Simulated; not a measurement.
# Run record: WN2

The cell (6 atoms) is WN2 as a measured crystal structure (space group R-3m, primitive cell doubled). Sizeable forces remain on the atoms, so the positions aren't those of the computed minimum. The computed pressure is over 10 GPa in size, so the cell is far from the computed equilibrium volume (the chosen U may not suit it). Source: COD entry 1542030; the sample's temperature and pressure aren't taken into account, and it need not be the stable phase.

The calculation used DFT, PBE+U, PAW, plane waves, scalar-relativistic.

The input:

```yaml
crystal:
  lattice:
    - [-1.44499926, -0.83427071, 10.93334]
    - [1.44499926, -0.83427071, 10.93334]
    - [0.0, 1.66854142, 10.93334]
  atoms:
    - { symbol: W, position: [0.0, 0.0, 0.0], spin: 1.0 }
    - { symbol: W, position: [0.5, 0.5, 0.5], spin: 1.0 }
    - { symbol: "N", position: [0.0885, 0.0885, 0.0885] }
    - { symbol: "N", position: [0.5885, 0.5885, 0.5885] }
    - { symbol: "N", position: [0.4115, 0.4115, 0.4115] }
    - { symbol: "N", position: [0.9115, 0.9115, 0.9115] }
magnetization:
  spin_polarized: true
hamiltonian:
  xc: pbe
  pseudopotentials: { kind: paw }
  hubbard: { sites: [{ species: W, l: d, u_eff: 1.3 }] }
basis:
  ecutwfc: 420
kpoints:
  mp_grid: { grid: [6, 6, 6] }
scf:
  occupations: { method: fermi_dirac, width: 0.05 }
  lower_state_search: "off"
output:
  forces: true
  stress: true
  write_density: true
  write_potential: true
  elf: true
  volumetric_format: npy
```

The run was started with:
```sh
dft run input.yaml --threads 2 --pin off --max-ram 5120MiB --backend cpu --events-out ev --progress --plain --runs-dir out
```

What the program printed (shortened):

```
basis.fft_grid_basis auto: the FFT boxes are laid along the combinations [[1, -1, 0], [0, 1, 0], [0, -1, 1]] of the cell's own vectors, 2.890, 11.060 and 2.890 Å long. The dense box has 20×75×20 points. Along the cell's own vectors, as sized, it would have 75×75×75, 14.06 times as many. [...]
W: projections on atomic orbitals take those of the free atom [Kr 4d10 4f14] 5s2 5p6 5d4 6s2, of charge +0.00 (hamiltonian.pseudopotentials.projection_atoms); the dataset's partial waves leave at most 6.5e-5 of an orbital's norm unspanned inside its sphere
N: projections on atomic orbitals take those of the free atom [He] 2s2 2p3, of charge +0.00 (hamiltonian.pseudopotentials.projection_atoms); the dataset's partial waves leave at most 9.3e-9 of an orbital's norm unspanned inside its sphere
Pseudopotentials: kind: paw
Pseudopotential: W, paw, valence charge 14, recommended cutoff 420 eV (normal), W.paw
Pseudopotential: N, paw, valence charge 5, recommended cutoff 420 eV (normal), N.paw
Functional definition: PBE
Crystal: 6 atoms, lattice volume = 79.082 Å³
Basis set: ecut = 420 eV, 1537 PW (Γ), FFT grids on a1−a2, a2, −a2+a3, exchange–correlation on 40×150×40 points (8 copies of the dense FFT grid, shifted against one another)
Bands: 31, of which v1, the nominal top of the filled ones, is band 24 counted from 1 (23 counted from 0)
Symmetry: 24 space group operations
Space group: R-3m (ITA 166), of the structure as read, at distance tolerance 4.3e-5 Å
Magnetic group: BNS 166.97 (UNI 1327), of the structure as read, at distance tolerance 4.3e-5 Å
k-points: 32 of 216
Non-local potential: W, projectors of the file, l = 0: 3, l = 1: 2, l = 2: 2, l = 3: 1
Non-local potential: N, projectors of the file, l = 0: 2, l = 1: 2, l = 2: 1
Initial density: superposition of atomic densities (chi_scale 0.1, normalization cell, long waves kept (reshape's long-wave potential 0.11 eV rms))
Starting moments: Σ|m| = 2 μB on 2 of 6 sites
Initial wavefunctions: pseudopotential atomic-orbital guess
Functional: x = pbe(κ = 0.804, μ = 0.2195149727645171), c = pbe(β = 0.06672455060314922)
SCF iter   1: F=—  HF=-22288.617769 eV  |F-HF|=—  |Δ(HF+E_count)|=         —  Δρ=6.63e-2 (↑5.31e-2 ↓6.63e-2)  dr2=3.34e1  dr2_m=4.59e-1  M=0.679 μB ∫|m|=0.790 μB  β_m=0.30  ethr=3.10e-3  ⟨swp⟩=5.5  Hψ=7876  notcnv=0
preconditioner: auto → none  [metal: Δε(μ)=0.023 eV  Ē_g=7.601 eV  σ=0.050 eV  W_gap=0.11  n_scr=8 (ndim 8)  ℏωp=23.6 eV  f_vac=0.000  D(μ)=4.95/eV (n_scr^D=58)  sad-step TF]
SCF iter   2: F=—  HF=-22286.367762 eV  |F-HF|=—  |Δ(HF+E_count)|=    2.25e0  Δρ=3.49e-2 (↑3.49e-2 ↓3.03e-2)  dr2=5.37e0  dr2_m=1.79e-1  M=0.985 μB ∫|m|=1.026 μB  β_m=0.30  ethr=3.10e-3  ⟨swp⟩=2.6  Hψ=3646  notcnv=0  defer=17
SCF iter   3: F=—  HF=-22285.503531 eV  |F-HF|=—  |Δ(HF+E_count)|=   8.64e-1  Δρ=1.79e-2 (↑1.79e-2 ↓1.73e-2)  dr2=9.86e-1  dr2_m=1.11e-1  M=0.819 μB ∫|m|=1.002 μB  β_m=0.30  ethr=3.10e-3  ⟨swp⟩=2.6  Hψ=3895  notcnv=0  defer=20
SCF iter   4: F=—  HF=-22285.342549 eV  |F-HF|=—  |Δ(HF+E_count)|=   1.61e-1  Δρ=1.10e-2 (↑1.01e-2 ↓1.10e-2)  dr2=5.18e-2  dr2_m=6.02e-2  M=0.811 μB ∫|m|=1.008 μB  β_m=0.30  ethr=2.05e-3  ⟨swp⟩=2.2  Hψ=2450  notcnv=0  defer=20
SCF iter   5: F=—  HF=-22285.354237 eV  |F-HF|=—  |Δ(HF+E_count)|=   1.17e-2  Δρ=7.58e-3 (↑7.58e-3 ↓6.58e-3)  dr2=5.06e-2  dr2_m=3.36e-2  M=0.782 μB ∫|m|=0.980 μB  β_m=0.30  ethr=1.08e-4  ⟨swp⟩=2.1  Hψ=3942  notcnv=0  defer=13
SCF iter   6: F=—  HF=-22285.359422 eV  |F-HF|=—  |Δ(HF+E_count)|=   5.19e-3  Δρ=5.30e-3 (↑5.30e-3 ↓5.03e-3)  dr2=7.89e-4  dr2_m=1.90e-2  M=0.751 μB ∫|m|=0.956 μB  β_m=0.30  ethr=1.05e-4  ⟨swp⟩=1.3  Hψ=1990  notcnv=0  defer=13
SCF iter   7: F=—  HF=-22285.365325 eV  |F-HF|=—  |Δ(HF+E_count)|=   5.90e-3  Δρ=4.06e-3 (↑3.64e-3 ↓4.06e-3)  dr2=6.60e-4  dr2_m=1.07e-2  M=0.732 μB ∫|m|=0.940 μB  β_m=0.30  ethr=1.64e-6  ⟨swp⟩=2.3  Hψ=3396  notcnv=0  defer=13
Mixer restart at iter 7: flushing history
spin-set hold released at iteration 7 (site moments contracting): the magnetisation degrees of freedom join the quasi-Newton model from the next iteration; the mixer history was flushed
SCF iter   8: F=—  HF=-22285.368821 eV  |F-HF|=—  |Δ(HF+E_count)|=   3.50e-3  Δρ=3.03e-3 (↑3.03e-3 ↓2.88e-3)  dr2=2.32e-3  dr2_m=6.17e-3  M=0.715 μB ∫|m|=0.925 μB  β_m=0.60  ethr=1.37e-6  ⟨swp⟩=2.0  Hψ=3041  notcnv=0  defer=13
SCF iter   9: F=—  HF=-22285.378298 eV  |F-HF|=—  |Δ(HF+E_count)|=   9.48e-3  Δρ=3.38e-3 (↑2.65e-3 ↓3.38e-3)  dr2=7.02e-2  dr2_m=1.69e-3  M=0.683 μB ∫|m|=0.896 μB  β_m=0.28  ethr=1.37e-6  ⟨swp⟩=2.6  Hψ=3953  notcnv=0  defer=13  recentre
SCF iter  10: F=—  HF=-22285.372588 eV  |F-HF|=—  |Δ(HF+E_count)|=   5.71e-3  Δρ=1.32e-3 (↑1.30e-3 ↓1.32e-3)  dr2=8.45e-6  dr2_m=1.24e-3  M=0.679 μB ∫|m|=0.892 μB  β_m=0.48  ethr=1.37e-6  ⟨swp⟩=2.0  Hψ=3584  notcnv=0  defer=13
SCF iter  11: F=—  HF=-22285.373807 eV  |F-HF|=—  |Δ(HF+E_count)|=   1.22e-3  Δρ=2.05e-4 (↑2.05e-4 ↓1.74e-4)  dr2=5.30e-6  dr2_m=2.57e-5  M=0.642 μB ∫|m|=0.856 μB  β_m=0.74  ethr=1.76e-8  ⟨swp⟩=3.1  Hψ=4465  notcnv=0  defer=13
SCF iter  12: F=—  HF=-22285.373894 eV  |F-HF|=—  |Δ(HF+E_count)|=   8.76e-5  Δρ=8.84e-5 (↑8.21e-5 ↓8.84e-5)  dr2=3.81e-6  dr2_m=4.75e-6  M=0.627 μB ∫|m|=0.837 μB  β_m=0.85  ethr=1.10e-8  ⟨swp⟩=2.0  Hψ=3587  notcnv=0  defer=12
SCF iter  13: F=—  HF=-22285.373912 eV  |F-HF|=—  |Δ(HF+E_count)|=   1.74e-5  Δρ=5.07e-5 (↑5.07e-5 ↓5.03e-5)  dr2=1.43e-7  dr2_m=1.83e-6  M=0.620 μB ∫|m|=0.827 μB  β_m=0.92  ethr=7.94e-9  ⟨swp⟩=2.0  Hψ=3426  notcnv=0  defer=12
SCF iter  14: F=—  HF=-22285.373920 eV  |F-HF|=—  |Δ(HF+E_count)|=   8.21e-6  Δρ=3.06e-5 (↑3.06e-5 ↓1.74e-5)  dr2=2.10e-7  dr2_m=3.96e-7  M=0.615 μB ∫|m|=0.819 μB  β_m=0.96  ethr=2.08e-10  ⟨swp⟩=11.6  Hψ=14857  notcnv=0
SCF iter  15: F=—  HF=-22285.373922 eV  |F-HF|=—  |Δ(HF+E_count)|=   1.76e-6  Δρ=1.45e-5 (↑1.45e-5 ↓1.06e-5)  dr2=2.03e-7  dr2_m=9.56e-8  M=0.613 μB ∫|m|=0.814 μB  β_m=0.98  ethr=2.99e-10  ⟨swp⟩=2.5  Hψ=3788  notcnv=0
iter 16 did not close the SCF: its close was put off for a magnetic moment that had not settled (scf_convergence_deferred on its scf_iter line)
SCF iter  16: F=-22285.373922 eV  HF=-22285.373922 eV  |F-HF|=5.50e-9  |Δ(HF+E_count)|=   4.37e-7  Δρ=9.49e-6 (↑9.49e-6 ↓6.51e-6)  dr2=8.13e-8  dr2_m=3.02e-8  M=0.613 μB ∫|m|=0.813 μB  β_m=0.95  ethr=2.08e-10  ⟨swp⟩=6.1  Hψ=12184  notcnv=0
iter 17 did not close the SCF: its close was put off for a magnetic moment that had not settled (scf_convergence_deferred on its scf_iter line)
SCF iter  17: F=-22285.373922 eV  HF=-22285.373922 eV  |F-HF|=3.55e-9  |Δ(HF+E_count)|=   1.78e-7  Δρ=1.84e-6 (↑1.39e-6 ↓1.84e-6)  dr2=5.94e-10  dr2_m=1.71e-9  M=0.612 μB ∫|m|=0.812 μB  β_m=0.98  ethr=1.69e-10  ⟨swp⟩=5.9  Hψ=11819  notcnv=0
SCF iter  18: F=-22285.373922 eV  HF=-22285.373922 eV  |F-HF|=2.87e-9  |Δ(HF+E_count)|=   9.95e-9  Δρ=8.23e-7 (↑6.57e-7 ↓8.23e-7)  dr2=3.17e-9  dr2_m=6.38e-11  M=0.612 μB ∫|m|=0.812 μB  ethr=1.24e-12  ⟨swp⟩=4.3  Hψ=10639  notcnv=0
the last iteration of the SCF fills more bands at one k-point than at another: 24 at σ=↑ k=1 and 26 at σ=↑ k=11; 22 at σ=↓ k=6 and 26 at σ=↓ k=11 (a band counts as filled where it holds over half of its capacity, the bands of one level by their mean; [...]
SCF 1 converged in 18 iterations: F = -22285.373922 eV  dr2 = 3.17e-9
  greatest PAW one-centre occupation: 0.999 electrons in one spin orbital (limit 2), on the W atom at site 1 (counted from 0), in its partial waves of l = 0
SCF converged after 18 iterations
Magnetization: 0.6124 μB (24.3062 up, 23.6938 down)
Absolute magnetization: 0.8117 μB (∫|ρ↑−ρ↓|, with the PAW one-centre terms)
Spin contamination: 0.0361 ħ² per cell (⟨S²⟩ above its minimum at these occupations)
Per-site moments (μB) at R_I (Å): [(0.2403, 1.1921), (0.2403, 1.1921), (-0.0195, 0.7023), (-0.0195, 0.7023), (-0.0195, 0.7023), (-0.0195, 0.7023)]
Free energy (F): -22285.373922 eV
Harris-Foulkes:  -22285.373922 eV  (|F-HF|=2.87e-9)
Internal energy: -22285.340820 eV  (E = F + TS)
E sigma→0 (E₀):  -22285.357371 eV
Entropy (-TS):   -0.033102 eV (-5.517 meV/atom)
Fermi energy:    11.877516 eV
--- Per-component energies (eV) ---
  E_band       = -398.460900
  E_kinetic    = 1371.357702
  E_local      = -2494.593977  (includes V_loc(G=0)·N_el)
  E_nonlocal   = 192.249754
  E_hartree    = 805.755671
  E_xc         = -758.281906
  E_vxc        = -761.816052  (∫ρ·V_xc dr)
  E_hubbard    = 3.127914  (on-site DFT+U / exact-exchange correction)
  E_vhub       = 0.136088  (the Hubbard potential's part of the band-sum identity)
  E_paw        = -17625.987276  (= ΣΔE_a)
  E_vpaw       = -317.305288  (= ΣTr[D̂ρ^β])
  E_aug_tail   = 0.000182  (compensation charges beyond the density's cutoff)
  E_ewald      = -3778.968884
  E_smearing   = -0.033102  (= −TS)
  E_closure    = -0.000000  (closes the sum)
  Σ components = -22285.373922   (vs F -22285.373922, Δ=0.00e0)
--- Forces (eV/Å), atoms counted from 1 ---
  atom   1  W      0.00000000     0.00000000    -0.00000000
  atom   2  W      0.00000000     0.00000000     0.00000000
  atom   3  N      0.00000000    -0.00000000     0.89751663
  atom   4  N      0.00000000    -0.00000000     0.89751663
  atom   5  N      0.00000000     0.00000000    -0.89751663
  atom   6  N      0.00000000     0.00000000    -0.89751663
  max |Σ_I F_I| component: 1.48e-16 eV/Å
--- Stress (GPa, compression-positive) ---
      -19.720139       0.000000      -0.000000
       -0.000000     -19.720139      -0.000000
        0.000000      -0.000000     -14.572390
  P = ⅓ Tr σ = -18.0042 GPa (-180.042 kbar)
--- Band table (eV; the first three rows and the last of 64) ---
  k-point 0 ↑: bands = ["-62.6827", "-62.6826", "-27.2477", "-27.2472", "-26.2995", "-26.2995", "-26.2995", "-26.2995", "-8.4041", "-8.3661", "2.8395", "3.6616", "5.4127", "6.2628", "6.5291", "6.5291", "6.5438", "6.5438", "7.2126", "7.3334", "10.7008", "11.3204", "11.3204", "11.3541", "11.3541", "11.9499", "13.2979", "13.7528", "14.0444", "14.0444", "14.0509"]
  k-point 1 ↑: bands = ["-62.6689", "-62.6688", "-27.2223", "-27.2219", "-26.4903", "-26.4903", "-26.3444", "-26.3444", "-7.9429", "-7.9090", "2.3665", "2.4405", "4.2223", "5.0394", "5.9784", "5.9882", "6.4592", "7.4841", "9.5322", "9.6804", "10.6162", "10.6188", "10.9272", "11.0980", "12.2181", "12.2406", "12.6053", "12.8785", "13.3637", "13.5035", "13.8206"]
  k-point 2 ↑: bands = ["-62.6414", "-62.6413", "-27.1716", "-27.1714", "-26.8587", "-26.8587", "-26.4328", "-26.4328", "-6.6384", "-6.6165", "-0.6672", "-0.6599", "5.1209", "5.1253", "5.3427", "5.7803", "7.8169", "8.1764", "9.3151", "9.7834", "10.1882", "10.5706", "11.3752", "11.6295", "11.8204", "12.5214", "12.5296", "13.3472", "13.3638", "13.5727", "14.5146"]
  k-point 31 ↓: bands = ["-62.5722", "-62.5722", "-27.0679", "-27.0679", "-26.1753", "-26.1753", "-26.1753", "-26.1753", "-8.4187", "-8.4187", "3.2080", "3.2080", "6.1048", "6.1048", "6.5122", "6.5122", "6.5122", "6.5122", "7.2702", "7.2702", "11.5231", "11.5231", "11.5812", "11.5812", "11.5812", "11.5812", "13.6064", "13.6064", "14.0410", "14.0410", "14.0410"]
```

Among 15 converged runs of this cell from various starts and settings, this end is the lowest found.

A small moment in a metal is sensitive to the mesh and the smearing. A static U favours moments and orbital order; the result depends on U and need not be the measured state. The mesh is too coarse to rank close states of a metal with certainty: differences of some tens of meV/atom may change, at times in sign.

The run took 23 s on 2 threads of Arm Neoverse N1, with other jobs on the host, peak memory 0.48 GiB.
